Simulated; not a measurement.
A relaxation computed with an electronic-structure code, from input to last step.

```yaml
crystal:
  lattice:
    - [0.0, 4.3797259393, -4.3797259393]
    - [4.3797259393, 4.3797259393, 0.0]
    - [4.3797259393, 0.0, -4.3797259393]
  atoms:
    - { symbol: Al, position: [0.0999745897, 0.1333782207, 0.1316358162], spin: 0.2 }
    - { symbol: Si, position: [0.125, 0.625, 0.125] }
    - { symbol: Si, position: [0.625, 0.125, 0.125] }
    - { symbol: Si, position: [0.625, 0.625, 0.125] }
    - { symbol: Si, position: [0.125, 0.125, 0.625] }
    - { symbol: Si, position: [0.125, 0.625, 0.625] }
    - { symbol: Si, position: [0.625, 0.125, 0.625] }
    - { symbol: Si, position: [0.625, 0.625, 0.625] }
    - { symbol: C, position: [0.0273208863, -0.0170032156, 0.4937040093], spin: 0.2 }
    - { symbol: C, position: [0.0, 0.5, 0.5] }
    - { symbol: C, position: [0.5, 0.0, 0.5] }
    - { symbol: C, position: [0.5, 0.5, 0.5] }
    - { symbol: C, position: [0.0046689711, -0.0063160286, 1.0063862669], spin: 0.2 }
    - { symbol: C, position: [-0.0270023698, 0.5188125022, 1.0205299512], spin: 0.2 }
    - { symbol: C, position: [0.4904319273, 0.0002328875, 1.0062467759], spin: 0.2 }
    - { symbol: C, position: [0.5, 0.5, 1.0] }
  host:
    lattice:
      - [0.0, 2.1898629697, 2.1898629697]
      - [2.1898629697, 0.0, 2.1898629697]
      - [2.1898629697, 2.1898629697, 0.0]
    atoms:
      - { symbol: Si, position: [0.75, 0.75, 0.75] }
      - { symbol: C, position: [0.0, 0.0, 0.0] }
basis:
  ecutwfc: 420
  xc_grid: 2
kpoints:
  mp_grid: { grid: [3, 3, 3], shift: [0.0, 0.0, 0.0] }
hamiltonian:
  xc: pbe
scf:
  occupations: { method: gaussian, width: 0.01 }
output:
  forces: true
  stress: false
  eigenvalues: true
  populations: true
  charged_corrections:
    defect_position: [0.125, 0.125, 0.125]
    epsilon: [[10.3879, 0.0, 0.0], [0.0, 10.3879, 0.0], [0.0, 0.0, 10.3879]]
magnetization:
  spin_polarized: true
relax:
  adjacent_minimum: "off"
  f_tol: 0.025
  max_steps: 45
```

```bash
dft run input.yaml --threads 4 --pin off --max-ram 8192MiB --backend cpu --events-out ev --progress --plain --runs-dir out
```

All numbers below come from DFT PBE, scalar-relativistic, plane waves, PAW.

The cell holds a point defect: Al on a Si site (c), neutral.

Of 12 frames 10 are shown, positions in Å and forces in eV/Å; the SCF threshold varies from step to step. The mark taken_back stands on steps that the optimiser undid.

```xyz
16
Lattice="0.0000 4.3797 -4.3797 4.3797 4.3797 0.0000 4.3797 0.0000 -4.3797" Properties=species:S:1:pos:R:3:forces:R:3 pbc="T T T" step=1 free_energy_over_end_meV_per_atom=57.59
Al    1.1607    1.0220   -1.0144   -0.0123    1.9446   -0.1832
Si    3.2848    3.2848   -1.0949    0.4368    0.0376    0.0812
Si    1.0949    3.2848   -3.2848   -0.5353   -0.2980    0.1733
Si    3.2848    5.4747   -3.2848    1.3516   -0.7655    1.3416
Si    3.2848    1.0949   -3.2848    0.1075   -0.4543   -0.4091
Si    5.4747    3.2848   -3.2848    0.2019   -0.8700   -0.7500
Si    3.2848    3.2848   -5.4747   -0.0335   -0.1687   -0.5980
Si    5.4747    5.4747   -5.4747   -0.0096    0.0260    0.0506
C     2.0878    0.0452   -2.2819    3.2430   -1.6627   -0.2561
C     4.3797    2.1899   -2.1899    0.1511   -0.2129   -0.3615
C     2.1899    2.1899   -4.3797   -0.0218    0.2974   -0.3162
C     4.3797    4.3797   -4.3797   -0.0082   -0.3317   -0.4308
C     4.3800   -0.0072   -4.4281   -1.4787   -1.1684    2.5178
C     6.7419    2.1540   -4.3514   -2.2830    2.0551   -0.0462
C     4.4081    2.1490   -6.5550   -0.9591    1.6496   -0.8119
C     6.5696    4.3797   -6.5696   -0.1505   -0.0779   -0.0016
16
Lattice="0.0000 4.3797 -4.3797 4.3797 4.3797 0.0000 4.3797 0.0000 -4.3797" Properties=species:S:1:pos:R:3:forces:R:3 pbc="T T T" step=2 free_energy_over_end_meV_per_atom=15.30
Al    1.1294    1.0461   -1.0548   -0.0516    0.9869   -0.2928
Si    3.2950    3.2775   -1.0823    0.2052    0.0655   -0.0780
Si    1.1025    3.2850   -3.2833   -0.3899   -0.0875    0.0446
Si    3.2766    5.4822   -3.2947    0.8515   -0.5774    0.7900
Si    3.2865    1.0903   -3.2901    0.0886   -0.3892   -0.1212
Si    5.4809    3.2909   -3.2746    0.1767   -0.6083   -0.5455
Si    3.3012    3.2664   -5.4572   -0.2432    0.2120   -0.7464
Si    5.4778    5.4692   -5.4797   -0.0039   -0.0161   -0.0072
C     2.1794   -0.0108   -2.2553    1.5890   -0.7503    0.1588
C     4.3846    2.1817   -2.1985    0.0556    0.0075   -0.0226
C     2.1862    2.1868   -4.3844    0.0831    0.0625   -0.0443
C     4.3855    4.3769   -4.3822   -0.0049   -0.1042   -0.0644
C     4.3682   -0.0202   -4.3842   -0.6310   -0.5556    1.1621
C     6.6763    2.1907   -4.3463   -1.3046    1.1183   -0.0391
C     4.3701    2.1995   -6.5995   -0.3302    0.6077   -0.1542
C     6.5807    4.3734   -6.5660   -0.0904    0.0283   -0.0400
16
Lattice="0.0000 4.3797 -4.3797 4.3797 4.3797 0.0000 4.3797 0.0000 -4.3797" Properties=species:S:1:pos:R:3:forces:R:3 pbc="T T T" step=3 free_energy_over_end_meV_per_atom=0.15
Al    1.1027    1.0970   -1.1038    0.0364   -0.1110    0.0401
Si    3.3003    3.2772   -1.0810   -0.0444    0.0179   -0.1109
Si    1.0968    3.2811   -3.2858    0.0355    0.0021   -0.0141
Si    3.2925    5.4683   -3.2822   -0.0192    0.0449   -0.0199
Si    3.2980    1.0754   -3.2884    0.0054    0.1021    0.0016
Si    5.4904    3.2726   -3.2851   -0.0412    0.0192   -0.0041
Si    3.2906    3.2785   -5.4795    0.0267   -0.0144    0.0125
Si    5.4839    5.4661   -5.4724   -0.0132    0.0196    0.0132
C     2.2420   -0.0487   -2.2365   -0.0286    0.0382    0.0278
C     4.3902    2.1813   -2.1894    0.0067   -0.0316    0.0049
C     2.1996    2.1842   -4.3790   -0.0014   -0.0516   -0.0087
C     4.3880    4.3715   -4.3783    0.0368   -0.0100   -0.0269
C     4.3602   -0.0405   -4.3478   -0.0523   -0.0121    0.0309
C     6.6214    2.2207   -4.3423    0.0240    0.0229    0.0299
C     4.3460    2.2288   -6.6162   -0.0076   -0.0080    0.0129
C     6.5784    4.3723   -6.5656    0.0364   -0.0282    0.0110
16
Lattice="0.0000 4.3797 -4.3797 4.3797 4.3797 0.0000 4.3797 0.0000 -4.3797" Properties=species:S:1:pos:R:3:forces:R:3 pbc="T T T" step=5 free_energy_over_end_meV_per_atom=0.00
Al    1.1045    1.0875   -1.0965   -0.0057   -0.0057   -0.0040
Si    3.2955    3.2779   -1.0905    0.0033    0.0042    0.0060
Si    1.0986    3.2775   -3.2861   -0.0125    0.0016   -0.0005
Si    3.2953    5.4729   -3.2854    0.0024    0.0013    0.0022
Si    3.2946    1.0812   -3.2864    0.0011   -0.0103   -0.0006
Si    5.4901    3.2780   -3.2857    0.0045    0.0020    0.0027
Si    3.2946    3.2775   -5.4823    0.0001   -0.0007   -0.0147
Si    5.4847    5.4676   -5.4758    0.0014   -0.0037   -0.0026
C     2.2405   -0.0466   -2.2309    0.0009    0.0030    0.0060
C     4.3905    2.1824   -2.1907   -0.0014    0.0024    0.0019
C     2.1998    2.1827   -4.3812    0.0009   -0.0007    0.0019
C     4.3905    4.3732   -4.3813   -0.0012    0.0006    0.0033
C     4.3505   -0.0466   -4.3404    0.0040    0.0028   -0.0026
C     6.6214    2.2240   -4.3394   -0.0026    0.0013   -0.0036
C     4.3502    2.2234   -6.6106    0.0058    0.0002    0.0083
C     6.5797    4.3730   -6.5699   -0.0008    0.0018   -0.0036
16
Lattice="0.0000 4.3797 -4.3797 4.3797 4.3797 0.0000 4.3797 0.0000 -4.3797" Properties=species:S:1:pos:R:3:forces:R:3 pbc="T T T" step=6 free_energy_over_end_meV_per_atom=0.00
Al    1.1044    1.0871   -1.0965   -0.0056   -0.0040   -0.0056
Si    3.2955    3.2783   -1.0905    0.0002   -0.0016   -0.0035
Si    1.0980    3.2775   -3.2863   -0.0013   -0.0029   -0.0025
Si    3.2955    5.4732   -3.2854    0.0004   -0.0057   -0.0011
Si    3.2947    1.0808   -3.2864   -0.0026   -0.0010   -0.0019
Si    5.4903    3.2782   -3.2854   -0.0049   -0.0011   -0.0008
Si    3.2947    3.2773   -5.4827   -0.0032   -0.0015   -0.0014
Si    5.4847    5.4674   -5.4760   -0.0005    0.0001    0.0003
C     2.2407   -0.0465   -2.2306    0.0024    0.0026    0.0039
C     4.3904    2.1825   -2.1906    0.0010    0.0015    0.0010
C     2.1998    2.1825   -4.3812    0.0012    0.0013    0.0016
C     4.3904    4.3731   -4.3812    0.0010    0.0019    0.0018
C     4.3505   -0.0465   -4.3405    0.0044    0.0035    0.0008
C     6.6212    2.2242   -4.3396    0.0030    0.0038    0.0032
C     4.3506    2.2233   -6.6102    0.0039    0.0012    0.0031
C     6.5796    4.3731   -6.5703    0.0004    0.0019    0.0011
16
Lattice="0.0000 4.3797 -4.3797 4.3797 4.3797 0.0000 4.3797 0.0000 -4.3797" Properties=species:S:1:pos:R:3:forces:R:3 pbc="T T T" step=7 free_energy_over_end_meV_per_atom=0.00
Al    1.1042    1.0869   -1.0967   -0.0047   -0.0041   -0.0056
Si    3.2956    3.2785   -1.0906   -0.0013   -0.0016   -0.0055
Si    1.0978    3.2773   -3.2864   -0.0011   -0.0023   -0.0016
Si    3.2955    5.4731   -3.2853   -0.0012   -0.0052   -0.0010
Si    3.2947    1.0807   -3.2864   -0.0025   -0.0023   -0.0014
Si    5.4902    3.2783   -3.2853   -0.0055   -0.0009   -0.0009
Si    3.2946    3.2772   -5.4829   -0.0024   -0.0015   -0.0010
Si    5.4847    5.4674   -5.4760   -0.0013   -0.0005   -0.0009
C     2.2408   -0.0465   -2.2304    0.0020    0.0032    0.0018
C     4.3904    2.1825   -2.1905    0.0018    0.0012    0.0012
C     2.1998    2.1825   -4.3812    0.0013    0.0016    0.0012
C     4.3904    4.3731   -4.3812    0.0017    0.0017    0.0012
C     4.3507   -0.0464   -4.3405    0.0032    0.0032    0.0027
C     6.6213    2.2244   -4.3395    0.0060    0.0037    0.0053
C     4.3507    2.2233   -6.6101    0.0025    0.0023    0.0017
C     6.5795    4.3732   -6.5704    0.0014    0.0015    0.0026
16
Lattice="0.0000 4.3797 -4.3797 4.3797 4.3797 0.0000 4.3797 0.0000 -4.3797" Properties=species:S:1:pos:R:3:forces:R:3 pbc="T T T" step=8 free_energy_over_end_meV_per_atom=0.05 taken_back
Al    1.1016    1.0842   -1.0999    0.0650    0.0558    0.0647
Si    3.2965    3.2801   -1.0928   -0.0235   -0.0137    0.0273
Si    1.0953    3.2757   -3.2881    0.0506    0.0222    0.0240
Si    3.2969    5.4709   -3.2848   -0.0266    0.0466   -0.0106
Si    3.2936    1.0787   -3.2873    0.0199    0.0332    0.0206
Si    5.4881    3.2797   -3.2837    0.0366   -0.0127   -0.0122
Si    3.2937    3.2755   -5.4856    0.0236    0.0166    0.0623
Si    5.4843    5.4669   -5.4764    0.0029    0.0080    0.0042
C     2.2421   -0.0450   -2.2273   -0.0268   -0.0229   -0.0532
C     4.3902    2.1830   -2.1899   -0.0057   -0.0128   -0.0133
C     2.2002    2.1822   -4.3806   -0.0132   -0.0082   -0.0195
C     4.3904    4.3733   -4.3807   -0.0070   -0.0157   -0.0186
C     4.3527   -0.0445   -4.3402   -0.0384   -0.0282   -0.0072
C     6.6232    2.2279   -4.3370   -0.0133   -0.0391   -0.0197
C     4.3532    2.2232   -6.6077   -0.0433   -0.0118   -0.0478
C     6.5788    4.3737   -6.5712   -0.0009   -0.0174   -0.0009
16
Lattice="0.0000 4.3797 -4.3797 4.3797 4.3797 0.0000 4.3797 0.0000 -4.3797" Properties=species:S:1:pos:R:3:forces:R:3 pbc="T T T" step=10 free_energy_over_end_meV_per_atom=0.01 taken_back
Al    1.1025    1.0855   -1.0991    0.0317    0.0273    0.0320
Si    3.2963    3.2790   -1.0922   -0.0041    0.0001    0.0207
Si    1.0965    3.2764   -3.2874    0.0189    0.0136    0.0126
Si    3.2961    5.4710   -3.2848   -0.0047    0.0271   -0.0009
Si    3.2938    1.0791   -3.2873    0.0122    0.0182    0.0108
Si    5.4884    3.2788   -3.2847    0.0255   -0.0002   -0.0014
Si    3.2936    3.2763   -5.4844    0.0142    0.0100    0.0193
Si    5.4843    5.4672   -5.4761    0.0038    0.0021    0.0019
C     2.2414   -0.0453   -2.2290   -0.0165   -0.0128   -0.0181
C     4.3905    2.1826   -2.1903   -0.0084   -0.0080   -0.0074
C     2.2000    2.1826   -4.3809   -0.0065   -0.0063   -0.0067
C     4.3905    4.3733   -4.3810   -0.0080   -0.0098   -0.0085
C     4.3522   -0.0449   -4.3400   -0.0185   -0.0165   -0.0105
C     6.6235    2.2267   -4.3371   -0.0186   -0.0224   -0.0203
C     4.3518    2.2239   -6.6090   -0.0164   -0.0119   -0.0151
C     6.5794    4.3734   -6.5700   -0.0046   -0.0107   -0.0083
16
Lattice="0.0000 4.3797 -4.3797 4.3797 4.3797 0.0000 4.3797 0.0000 -4.3797" Properties=species:S:1:pos:R:3:forces:R:3 pbc="T T T" step=11 free_energy_over_end_meV_per_atom=0.00
Al    1.1038    1.0866   -1.0973   -0.0024   -0.0033   -0.0033
Si    3.2957    3.2785   -1.0909    0.0002    0.0006   -0.0036
Si    1.0976    3.2771   -3.2866   -0.0023   -0.0011   -0.0010
Si    3.2957    5.4726   -3.2852    0.0004   -0.0023    0.0007
Si    3.2944    1.0804   -3.2866   -0.0011   -0.0033   -0.0011
Si    5.4897    3.2784   -3.2852   -0.0022    0.0008    0.0005
Si    3.2944    3.2770   -5.4832   -0.0010   -0.0010   -0.0032
Si    5.4846    5.4673   -5.4760   -0.0007   -0.0006   -0.0010
C     2.2409   -0.0462   -2.2301    0.0008    0.0019    0.0012
C     4.3904    2.1825   -2.1905    0.0011    0.0005    0.0009
C     2.1999    2.1825   -4.3811    0.0005    0.0009    0.0005
C     4.3904    4.3732   -4.3811    0.0009    0.0006    0.0006
C     4.3511   -0.0460   -4.3404    0.0007    0.0015    0.0025
C     6.6219    2.2249   -4.3389    0.0030    0.0023    0.0034
C     4.3510    2.2234   -6.6098    0.0009    0.0016    0.0016
C     6.5795    4.3732   -6.5703    0.0011    0.0006    0.0014
16
Lattice="0.0000 4.3797 -4.3797 4.3797 4.3797 0.0000 4.3797 0.0000 -4.3797" Properties=species:S:1:pos:R:3:forces:R:3 pbc="T T T" step=12 free_energy_over_end_meV_per_atom=0.00
Al    1.1034    1.0861   -1.0979    0.0068    0.0057    0.0068
Si    3.2960    3.2787   -1.0916   -0.0004   -0.0012    0.0037
Si    1.0971    3.2768   -3.2869    0.0041    0.0023    0.0028
Si    3.2960    5.4719   -3.2849   -0.0003    0.0048   -0.0018
Si    3.2940    1.0797   -3.2869    0.0022    0.0066    0.0021
Si    5.4893    3.2787   -3.2850    0.0031    0.0002   -0.0008
Si    3.2940    3.2768   -5.4840    0.0038    0.0022    0.0058
Si    5.4845    5.4672   -5.4762    0.0002   -0.0004    0.0013
C     2.2409   -0.0456   -2.2296   -0.0037   -0.0022   -0.0024
C     4.3905    2.1825   -2.1905   -0.0030   -0.0005   -0.0020
C     2.1998    2.1826   -4.3811   -0.0001   -0.0017   -0.0003
C     4.3904    4.3732   -4.3811   -0.0016   -0.0023   -0.0014
C     4.3514   -0.0456   -4.3401   -0.0025   -0.0034   -0.0031
C     6.6227    2.2257   -4.3379   -0.0045   -0.0056   -0.0057
C     4.3513    2.2236   -6.6093   -0.0025   -0.0021   -0.0029
C     6.5796    4.3732   -6.5701   -0.0016   -0.0025   -0.0021
```

Time: 4.9 min on 4 threads of AMD EPYC (Zen 3) (shared host), peak memory 0.67 GiB.